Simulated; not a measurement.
Input and command of a calculation (plane waves; scalar-relativistic PAW potentials unless the input names others):

```yaml
crystal:
  lattice:
    - [3.8072600466, 0.0, 0.0]
    - [-1.9036300233, 3.2971839192, 0.0]
    - [0.0, 0.0, 31.3711469956]
  atoms:
    - { symbol: S, position: [0.6666666667, 0.3333333333, 0.2400482279] }
    - { symbol: Zn, position: [0.0, 0.0, 0.2616755422] }
    - { symbol: S, position: [0.0, 0.0, 0.3406116243] }
    - { symbol: Zn, position: [0.6666666667, 0.3333333333, 0.3613058399] }
    - { symbol: S, position: [0.6666666667, 0.3333333333, 0.4397430823] }
    - { symbol: Zn, position: [0.3333333333, 0.6666666667, 0.4609431547] }
    - { symbol: S, position: [0.3333333333, 0.6666666667, 0.5394658352] }
    - { symbol: Zn, position: [0.6666666667, 0.3333333333, 0.5605667531] }
    - { symbol: S, position: [0.6666666667, 0.3333333333, 0.639086922] }
    - { symbol: Zn, position: [0.3333333333, 0.6666666667, 0.6601628835] }
    - { symbol: S, position: [0.3333333333, 0.6666666667, 0.7396125873] }
    - { symbol: Zn, position: [0.0, 0.0, 0.75726062] }
basis:
  ecutwfc: "50 eV"
kpoints:
  mp_grid: { grid: [9, 9, 1] }
hamiltonian:
  xc: r2scan
scf:
  occupations: { method: gaussian, width: 0.05 }
  max_iter: 80
output:
  forces: true
  eigenvalues: true
efield:
  axis: 3
  dipole_correction: true
  ramp_width: 0.04
```

```bash
dft run input.yaml --threads 2 --pin off --max-ram 5120MiB --backend cpu --events-out ev --progress --plain --runs-dir out
```

Abridged log:
```
Basis set: ecut = 50 eV, 313 PW (Γ), exchange–correlation on 36×36×300 points (64 copies of the dense FFT grid, shifted against one another)
Bands: 66, of which v1, the nominal top of the filled ones, is band 54 counted from 1 (53 counted from 0)
Symmetry: 6 space group operations
k-points: 12 of 81 (time reversal used)
SCF iter   1: F=—  HF=-24338.785830 eV  |F-HF|=—  |Δ(HF+E_count)|=         —  Δρ=1.24e0  dr2=8.07e3  dr2_τ=1.16e1  ethr=1.77e-3  p=0.260 e·Å  D=1.20e-1 V/Å  ΔV_dip=-3.75 eV  dr2_dipole=1.54e3  V_vac-E_F(+/−)=-6.54/-2.81 eV  ⟨swp⟩=12.0  Hψ=5098  notcnv=0
efield: sawtooth ramp at fractional position 0.9787 (placed from the atoms, in the widest stretch of the axis that holds none; the zero of the levels goes with the place), width 0.0400; the density the first Hamiltonian is built on has a dipole p = 0.260 e·Å; the dipole correction subtracts the counter field D = 1.20e-1 V/Å, which shifts the + side's vacuum level by -3.75 eV against the − side's; the planar-averaged density in the ramp window peaks in size at 3.5e-3 e/Å³
SCF iter   2: F=—  HF=-21869.028116 eV  |F-HF|=—  |Δ(HF+E_count)|=    2.47e3  Δρ=1.18e-1  dr2=2.09e2  dr2_τ=2.16e1  ethr=1.77e-3  p=0.192 e·Å  D=8.82e-2 V/Å  ΔV_dip=-2.77 eV  dr2_dipole=6.33e1  V_vac-E_F(+/−)=3.65/6.34 eV  ⟨swp⟩=18.2  Hψ=8347  notcnv=0  defer=43
SCF iter   3: F=—  HF=-21819.097495 eV  |F-HF|=—  |Δ(HF+E_count)|=    4.99e1  Δρ=7.23e-2  dr2=5.71e2  dr2_τ=1.65e0  ethr=1.77e-3  p=-0.412 e·Å  D=-1.89e-1 V/Å  ΔV_dip=5.93 eV  dr2_dipole=3.82e2  V_vac-E_F(+/−)=18.04/12.04 eV  ⟨swp⟩=14.1  Hψ=5231  notcnv=0  defer=51  recentre
SCF iter   4: F=—  HF=-21804.206683 eV  |F-HF|=—  |Δ(HF+E_count)|=    1.49e1  Δρ=1.90e-2  dr2=3.07e1  dr2_τ=1.48e-1  ethr=1.77e-3  p=-0.549 e·Å  D=-2.52e-1 V/Å  ΔV_dip=7.92 eV  dr2_dipole=2.22e1  V_vac-E_F(+/−)=23.43/15.78 eV  ⟨swp⟩=10.8  Hψ=3762  notcnv=0  defer=46
SCF iter   5: F=—  HF=-21803.347966 eV  |F-HF|=—  |Δ(HF+E_count)|=   8.59e-1  Δρ=6.81e-3  dr2=2.05e0  dr2_τ=5.13e-3  ethr=1.77e-3  p=-0.405 e·Å  D=-1.86e-1 V/Å  ΔV_dip=5.84 eV  dr2_dipole=9.58e-1  V_vac-E_F(+/−)=20.84/15.20 eV  ⟨swp⟩=5.1  Hψ=1641  notcnv=0  defer=42
SCF iter   6: F=—  HF=-21803.234831 eV  |F-HF|=—  |Δ(HF+E_count)|=   1.13e-1  Δρ=2.75e-3  dr2=1.60e0  dr2_τ=1.18e-3  ethr=1.77e-3  p=-0.299 e·Å  D=-1.38e-1 V/Å  ΔV_dip=4.32 eV  dr2_dipole=1.08e0  V_vac-E_F(+/−)=19.30/15.14 eV  ⟨swp⟩=2.0  Hψ=857  notcnv=0  defer=43
SCF iter   7: F=—  HF=-21803.216363 eV  |F-HF|=—  |Δ(HF+E_count)|=   1.85e-2  Δρ=1.46e-3  dr2=3.28e-1  dr2_τ=3.38e-4  ethr=1.48e-3  p=-0.282 e·Å  D=-1.30e-1 V/Å  ΔV_dip=4.07 eV  dr2_dipole=1.93e-1  V_vac-E_F(+/−)=18.97/15.05 eV  ⟨swp⟩=1.3  Hψ=753  notcnv=0  defer=42
SCF iter   8: F=—  HF=-21803.209240 eV  |F-HF|=—  |Δ(HF+E_count)|=   7.12e-3  Δρ=4.95e-4  dr2=3.69e-2  dr2_τ=4.03e-5  ethr=3.04e-4  p=-0.268 e·Å  D=-1.23e-1 V/Å  ΔV_dip=3.86 eV  dr2_dipole=3.21e-2  V_vac-E_F(+/−)=18.77/15.06 eV  ⟨swp⟩=3.2  Hψ=963  notcnv=0  defer=43
SCF iter   9: F=—  HF=-21803.208007 eV  |F-HF|=—  |Δ(HF+E_count)|=   1.23e-3  Δρ=1.72e-4  dr2=2.57e-3  dr2_τ=2.48e-6  ethr=3.42e-5  p=-0.271 e·Å  D=-1.24e-1 V/Å  ΔV_dip=3.90 eV  dr2_dipole=2.07e-3  V_vac-E_F(+/−)=18.86/15.11 eV  ⟨swp⟩=2.0  Hψ=922  notcnv=0  defer=43
SCF iter  10: F=—  HF=-21803.207843 eV  |F-HF|=—  |Δ(HF+E_count)|=   1.64e-4  Δρ=4.56e-5  dr2=4.29e-5  dr2_τ=2.68e-7  ethr=2.38e-6  p=-0.271 e·Å  D=-1.25e-1 V/Å  ΔV_dip=3.91 eV  dr2_dipole=1.35e-6  V_vac-E_F(+/−)=18.90/15.14 eV  ⟨swp⟩=2.0  Hψ=1043  notcnv=0  defer=43
SCF iter  11: F=—  HF=-21803.207846 eV  |F-HF|=—  |Δ(HF+E_count)|=   3.00e-6  Δρ=1.86e-5  dr2=8.82e-5  dr2_τ=6.40e-8  ethr=3.98e-8  p=-0.271 e·Å  D=-1.24e-1 V/Å  ΔV_dip=3.90 eV  dr2_dipole=7.72e-5  V_vac-E_F(+/−)=18.91/15.15 eV  ⟨swp⟩=2.8  Hψ=1336  notcnv=0  defer=43
SCF iter  12: F=—  HF=-21803.207845 eV  |F-HF|=—  |Δ(HF+E_count)|=   8.57e-7  Δρ=5.53e-6  dr2=6.59e-6  dr2_τ=3.56e-9  ethr=3.98e-8  p=-0.271 e·Å  D=-1.24e-1 V/Å  ΔV_dip=3.90 eV  dr2_dipole=5.27e-6  V_vac-E_F(+/−)=18.91/15.16 eV  ⟨swp⟩=1.0  Hψ=749  notcnv=0  defer=43
SCF iter  13: F=—  HF=-21803.207845 eV  |F-HF|=—  |Δ(HF+E_count)|=   9.13e-8  Δρ=1.51e-6  dr2=3.46e-7  dr2_τ=3.54e-10  ethr=6.10e-9  p=-0.271 e·Å  D=-1.24e-1 V/Å  ΔV_dip=3.90 eV  dr2_dipole=2.57e-7  V_vac-E_F(+/−)=18.91/15.16 eV  ⟨swp⟩=1.4  Hψ=798  notcnv=0  defer=43
SCF iter  14: F=-21803.207845 eV  HF=-21803.207845 eV  |F-HF|=6.49e-9  |Δ(HF+E_count)|=   4.38e-9  Δρ=5.59e-7  dr2=5.60e-9  dr2_τ=3.70e-11  ethr=9.26e-11  p=-0.270 e·Å  D=-1.24e-1 V/Å  ΔV_dip=3.90 eV  dr2_dipole=1.65e-9  V_vac-E_F(+/−)=18.91/15.16 eV  ⟨swp⟩=21.7  Hψ=5451  notcnv=0
Error: refused after 14 iterations: one_centre_occupation = 3.87e0 (threshold 2.00e0); read on the Zn atom at site 5 (counted from 0), in its partial waves of l = 0. The loop had accepted its state. The figure is how many electrons the atom's PAW partial-wave expansion lays in one spin orbital inside its sphere. Of a state that the partial waves describe, at an atom whose sphere does not reach far into another's, it is at most what a level can hold: about one, and more with the corrected tetrahedra; the threshold leaves room over one. Most likely the run has filled a ghost state, a level that  ...
```

Problem. Find the fault.

Solution. The fault is a cutoff far too low (basis.ecutwfc: 500 → "50 eV", the first being the value of the sound run). Setting it back cures it. The log, from which this was withheld above, says: «Warning: basis.ecutwfc = 50 eV is below the records' recommended 500 eV, and the density's cutoff is lower with it unless basis.ecutrho_ratio is high enough to keep the records' density cutoff: compare with a run at a higher cutoff» «WARN: efield: at this solve's end the planar-averaged density reaches 2.10e-3 e/Å³ inside the ramp window [0.9468, 0.0505] (bound 1e-5 e/Å³); the window's nearer edge stands 5.95 Å from this solve's nearest atom along the axis. Its work functions, free energy, forces, stress, dipole, levels and responses can be off …» The SCF loop closed, but the program refused the state that it reached. A reference run on usual settings, whose relaxation ended at this geometry, converged, and the end of its own relaxation has largest force 0.011 eV/Å, no gap on the mesh.

It took 11 s on 2 threads of Intel(R) Xeon(R) Processor @ 2.50GHz (Skylake/Cascade Lake), on a shared host, peak memory 0.31 GiB.